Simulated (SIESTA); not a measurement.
Runs of SIESTA 5.4.2 on LaSb. The structure is cubic, space group Fm-3m (No. 225). Conventional cell: a = 6.490 Å, b = 6.490 Å, c = 6.490 Å, α = 90.00°, β = 90.00°, γ = 90.00°. La (site symmetry m-3m) is surrounded by 6 Sb at 3.25 Å. Sb (site symmetry m-3m) is surrounded by 6 La at 3.25 Å. 

```tsv
task	level	potentials or basis	gap on the mesh (eV)	pressure (GPa)
band structure	BLYP	PseudoDojo 0.4 standard (PBE files), DZP (energy shift 0.003 Ry; two zetas on semicore shells)	none	5.3
single point	PBEsol	PseudoDojo 0.4 standard (PBEsol files), DZP (energy shift 0.003 Ry; two zetas on semicore shells)	none	-0.2
band structure	AM05	PseudoDojo 0.4 standard (PBEsol files), DZP (energy shift 0.003 Ry; two zetas on semicore shells)	none	-0.1
band structure	vdW-DF-cx	PseudoDojo 0.4 standard (PBE files), DZP (energy shift 0.003 Ry; two zetas on semicore shells)	none	(a)
```

Alike in all rows: no spin polarisation; cell as given; k mesh 7 × 7 × 7; smearing fermi-dirac 0.05 eV; grid cutoff 800 Ry; energy shift 0.003 Ry.

Problem. Fill in the values left out.

Solution. (a) 0.2.

Caveats: the basis of atomic orbitals isn't converged, which shifts pressures, moduli and gaps; the potentials were made for another functional, which shifts forces and pressure (some runs); spin-orbit coupling is left out, which moves the levels of the heavy elements (some runs).

A k mesh can miss the band edges, and the runs leave out spin-orbit coupling on La, Sb.

A gap of «none» marks a metal or a gap under the smearing width.

Wall-clock times with 2 atoms in the input: BLYP band structure, 54 s; AM05 band structure, 55 s; vdW-DF-cx band structure, 81 s; PBEsol single point, 98 s. They ran on one thread of Arm Neoverse V2 or Intel Xeon Platinum 8259CL (Skylake/Cascade Lake). Launch command of the longest: `siesta LaSb.fdf > LaSb.out 2>&1`. Each time covers all that its run computed. The hosts were shared, so the times are rough.
